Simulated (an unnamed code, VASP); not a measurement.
## Li: VASP beside the unnamed code

The input INCAR:

```
SYSTEM = Li
PREC = Accurate
ENCUT = 520
EDIFF = 1E-8
ISMEAR = -1
SIGMA = 0.05
LREAL = .FALSE.
LASPH = .TRUE.
NELM = 60
ALGO = Normal
ISIF = 2
LWAVE = .FALSE.
LCHARG = .FALSE.
GGA = PE
LEFG = .TRUE.
NBANDS = 8
```

Contents of KPOINTS:

```
regular mesh
0
G
  16 16 16
  0 0 0
```

Contents of POSCAR:

```
Li
1.0
    0.0000000000      2.2020000000      2.2020000000
    2.2020000000      0.0000000000      2.2020000000
    2.2020000000      2.2020000000      0.0000000000
Li
1
Direct
    0.0000000000      0.0000000000      0.0000000000
```

Input for the unnamed code:

```yaml
crystal:
  lattice:
    - [0.0, 2.202, 2.202]
    - [2.202, 0.0, 2.202]
    - [2.202, 2.202, 0.0]
  atoms:
    - { symbol: Li, position: [0.0, 0.0, 0.0] }
kpoints:
  mp_grid: { grid: [16, 16, 16] }
  band_path:
    path:
      - [0.0, 0.0, 0.0]
      - [0.5, 0.0, 0.5]
      - [0.625, 0.25, 0.625]
      - [0.375, 0.375, 0.75]
      - [0.0, 0.0, 0.0]
      - [0.5, 0.5, 0.5]
      - [0.5, 0.25, 0.75]
      - [0.5, 0.0, 0.5]
    npoints: 14
scf:
  occupations: { method: fermi_dirac, width: 0.05 }
hamiltonian:
  xc: pbe
  pseudopotentials: { kind: paw }
output:
  forces: true
  stress: true
  eigenvalues: true
  efg: { contact_densities: true }
  populations: true
  bader: true
  dos: { projected: true, de: 0.2, e_range: [-14, 8] }
  write_density: true
  write_potential: true
  elf: true
  volumetric_format: npy
```

Alike in both runs: task electric field gradients; functional PBE; k mesh 16 × 16 × 16; occupations fermi-dirac, width 0.05 eV; no spin polarisation.

|  | VASP | unnamed code |
| --- | --- | --- |
| version | VASP 6.6.1 | unnamed code |
| potentials or method | VASP PAW PBE potentials, release 64 (Li_sv) | PAW with the unnamed code's default frozen-core files, scalar-relativistic |
| plane-wave cutoff (eV) | 520 | 420 |
| valence electrons in the cell | 3 | 3 |

|  | VASP | unnamed code | unnamed code less VASP |
| --- | --- | --- | --- |
| Vzz of the field gradient on the site that differs most (V/Å²) | 0.0 | 0.0 | 0.00 |

With one functional, cell and mesh, what is left measures potentials, basis and numerics.

How long it took:

|  | VASP | unnamed code |
| --- | --- | --- |
| wall time | not given | 41 s |
| run on | 1 core | 1 thread |
| processor | Intel Xeon 6975P-C (Granite Rapids) | AMD EPYC 7B13 (Zen 3) |
| launch command | `mpirun -np 1 vasp_std > vasp.out` | `dft run input.yaml --threads 1 --pin off --max-ram 2048MiB --backend cpu --events-out ev --progress --plain --runs-dir out` |

Each time is that of a single run on a shared host, so it is rough. A run may also have computed things that aren't shown. The unnamed code was a development build. These times show the scale of the cost.
